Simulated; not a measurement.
Space group F-43m (No. 216). a = 6.454 Å, b = 6.454 Å, c = 6.454 Å, α = 90.00°, β = 90.00°, γ = 90.00°
| atom | site | symmetry | x | y | z |
| --- | --- | --- | --- | --- | --- |
| Ga | 4d | -43m | 0.2500 | 0.2500 | 0.7500 |
| Bi | 4a | -43m | 0.0000 | 0.0000 | 0.0000 |

Equation of state of this GaBi structure (not necessarily the ground state), with shape and atoms relaxed at each volume where symmetry leaves them free. It has no gap at any of these volumes. Method: DFT PBE, scalar-relativistic, plane waves, PAW.

Cutoff 420 eV; k points 12×12×12 on the computed 2-atom cell (Γ-centred); Gaussian smearing, width 0.10 eV; no spin polarisation.

```
V (Å³/atom) E − E(largest V) (meV/atom) P (GPa)
     29.568                        35.46     6.11
     30.576                         3.36     4.15
     31.584                       -17.46     2.51
     32.592                       -28.78     1.12
     33.600                       -32.09    -0.04
     34.608                       -28.64    -1.03
     35.616                       -19.49    -1.85
     36.960                         0.00    -2.76
```

Fit a third-order Birch–Murnaghan equation to E(V).

V0 = 33.56 Å³/atom, B0 = 36 GPa, B0' = 4.7.

Spin-orbit coupling is left out, which matters for the bands of heavy elements.

Wall-clock times with 2 atoms in the input, where recorded: PBE single point (7 runs), 7.5 to 15 s each; PBE cell relaxation, 46 s. They ran on one thread of Arm Neoverse V1. Launch command: `dft run input.yaml --threads 1 --pin off --max-ram 2560MiB --backend cpu --events-out ev --progress --plain --runs-dir out`. Each time covers all that its run computed. The hosts were shared with other jobs. The program was a development build.
